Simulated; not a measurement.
**HfS₂ (P-3m1): gap against strain (xy shear, engineering strain (angle))**

HfS₂ (P-3m1) from a database of computed structures, relaxed with r2SCAN+rVV10 in a plane-wave code, then strained (xy shear, engineering strain (angle); angles, axes as in the cell below) with the atoms relaxed again within the symmetry that is left. Space group P-3m1 (No. 164), trigonal; a = 3.630 Å, c = 5.879 Å in the conventional setting, 22.36 Å³ an atom. Hf has 6 S at 2.54 Å; S has 3 Hf at 2.54 Å. Spin-unpolarised throughout; all numbers are computed.

```yaml
crystal:
  lattice:
    - [3.63025, 0.00000, 0.00000]
    - [-1.81512, 3.14388, 0.00000]
    - [0.00000, 0.00000, 5.87871]
  atoms:
    - { symbol: Hf, position: [0.00000, 0.00000, 0.00000] }
    - { symbol: S, position: [0.66667, 0.33333, 0.75538] }
    - { symbol: S, position: [0.33333, 0.66667, 0.24462] }
```

Gaps are the least over each mesh (PBE 12×12×4, r2SCAN 12×12×4, HSE06 6×6×4 when unstrained) and the special points, which keep their unstrained names.

```
strain (%)  gap, PBE (eV)  gap, r2SCAN (eV)  gap, HSE06 (eV)                 edges, HSE06
     -3.48          0.967             1.280            1.780      (-0.073, -0.026, 0) → L
     -0.81          1.014             1.331            1.836  (-0.073, -0.018, 0.003) → L
       0.0          1.027             1.345            1.851   (-0.083, 0.003, 0.003) → L
```

Q: Estimate the row for a strain of +5.29 %.

A:
```
strain (%)  gap, PBE (eV)  gap, r2SCAN (eV)  gap, HSE06 (eV)  edges, HSE06
     +5.29          0.906             1.226            1.711         Γ → L
```

No spin-orbit coupling is included; it can move band edges with weight on the heavy atoms by tenths of an eV.

Where an edge lies off the special points, it is a point of the mesh or the k point where a search put PBE's edge or least direct gap, reused for the other functionals, whose own edges may lie a little apart.

Coordinates of k points refer to the reciprocal vectors of the primitive cell of the runs.

The meshes of the hybrids are coarse, so their gaps aren't converged to the digits shown.

Wall-clock times with 3 atoms in the input: PBE single point (4 runs), 2.1 to 7.7 s each; r2SCAN single point (4 runs), 4.5 to 18 s each; HSE06 single point (4 runs), 56 to 92 s each. They ran on 4 threads of Arm Neoverse V1 or Intel Xeon Platinum 8488C (Sapphire Rapids). Launch command: `dft run input.yaml --threads 4 --pin off --max-ram 5529MiB --backend cpu --events-out ev --progress --plain --runs-dir out`. The times give a sense of scale, and aren't a controlled comparison. The hosts were shared with other jobs. The program was a development build.
